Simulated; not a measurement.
Energy ranking of Sc3InC structures

The calculation used an electronic-structure code, DFT PBE, scalar-relativistic, plane waves, PAW. Settings: cutoff 420 eV, Γ-centred meshes no coarser than 0.19 Å⁻¹ for metals and 0.3 Å⁻¹ for insulators (2π included), Gaussian smearing.

Temperature and zero-point effects are left out. The comparison covers the computed candidates alone. For metals, differences of a few meV/atom aren't resolved. No run is spin-polarised.

```csv
#,started from,space group,atoms,V (Å³/atom),ΔE (meV/atom),gap on mesh (eV)
1,database cell,Pm-3m (No. 221),5,18.9,0,0.00
2,"sites of a reported KNbO3 cell, changed",P4mm (No. 99),5,22.6,933,0.00
```

The lowest structure: Space group Pm-3m (No. 221), cubic, a = 4.553 Å. Sc has 2 C at 2.28 Å; In has 12 Sc at 3.22 Å; C has 6 Sc at 2.28 Å. Its energy against the elements is -0.68 eV/atom. The zero of energy is the lowest elemental structures computed at the same level; no fitted shifts are applied.

Space group Pm-3m (No. 221). a = 4.553 Å, b = 4.553 Å, c = 4.553 Å, α = 90.00°, β = 90.00°, γ = 90.00°
```csv
atom,site,symmetry,x,y,z
Sc,3c,4/mm.m,0.5000,0.5000,0.0000
In,1a,m-3m,0.0000,0.0000,0.0000
C,1b,m-3m,0.5000,0.5000,0.5000
```

The second: Space group P4mm (No. 99), tetragonal, a = 3.757 Å, c = 8.023 Å. Around Sc on Wyckoff site b (1 atom of the primitive cell) lie 4 C at 2.85 Å, 1 In at 3.00 Å, 4 Sc at 3.03 Å and 4 Sc at 3.76 Å; Sc on Wyckoff site c (2 atoms of the primitive cell) has 2 C at 2.30 Å (next Sc at 2.66 Å); around In lie 1 Sc at 3.00 Å, 4 Sc at 3.25 Å and 4 In at 3.76 Å; C has 4 Sc at 2.30 Å and 4 Sc at 2.85 Å.

Time and hardware: 11 of the runs behind this took 2.5 s to 3.6 min of wall time each (median 21 s), on 1 to 4 threads of various AMD EPYC and Arm Neoverse processors (where recorded). Launch command of the longest: `dft run input.yaml --threads 1 --pin off --max-ram 2560MiB --backend cpu --events-out ev --progress --plain --runs-dir out`. Some hosts were shared with other jobs. The program was a development build.
